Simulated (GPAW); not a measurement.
Sn2Pt:

```
CELL_PARAMETERS angstrom
0.00000 3.21250 3.21250
3.21250 0.00000 3.21250
3.21250 3.21250 0.00000
ATOMIC_POSITIONS crystal
Pt 0.00000 0.00000 0.00000
Sn 0.75000 0.75000 0.75000
Sn 0.25000 0.25000 0.25000
```

| Quantity | Value |
| --- | --- |
| Program | GPAW 26.7.0 |
| Task | single point |
| Functional | PBE |
| Potentials or basis | GPAW PAW data sets (gpaw-data 1.2.1) |
| Cutoff | 600 eV |
| Basis | pw |
| k mesh | 7 × 7 × 7 |
| Occupations | fermi-dirac, width 0.05 eV |
| Spin | no spin polarisation |

On this cell: pressure 6.1 GPa; largest force zero by symmetry; band gap on the k mesh none (metal or under the smearing width).

The same run follows on a disturbed copy (atoms moved at random, drawn with an rms of 0.05 Å):

```
CELL_PARAMETERS angstrom
0.00000 3.21250 3.21250
3.21250 0.00000 3.21250
3.21250 3.21250 0.00000
ATOMIC_POSITIONS crystal
Pt 0.00399 0.99779 0.99208
Sn 0.74753 0.74484 0.75776
Sn 0.24811 0.24053 0.26066
```

**Question.** What changes?

**Answer.** The energy (extrapolated to zero smearing) moves by +5.6 meV/atom; pressure 6.2 GPa; largest force 0.506 eV/Å; band gap on the k mesh none (metal or under the smearing width).

Forces on the atoms (eV/Å):
```
Pt   0.312  0.278 -0.286
Sn  -0.160 -0.066  0.066
Sn  -0.152 -0.212  0.219
```

Stress tensor (GPa, compression positive):
```
 6.23  0.33 -0.32
 0.33  6.24 -0.03
-0.32 -0.03  6.24
```

Cost: of two timed runs behind this (PBE single point; inputs of 3 atoms), the shorter took 34 s of wall time and the longer 4.3 min, on one thread of Arm Neoverse V2. The hosts were shared with other jobs.
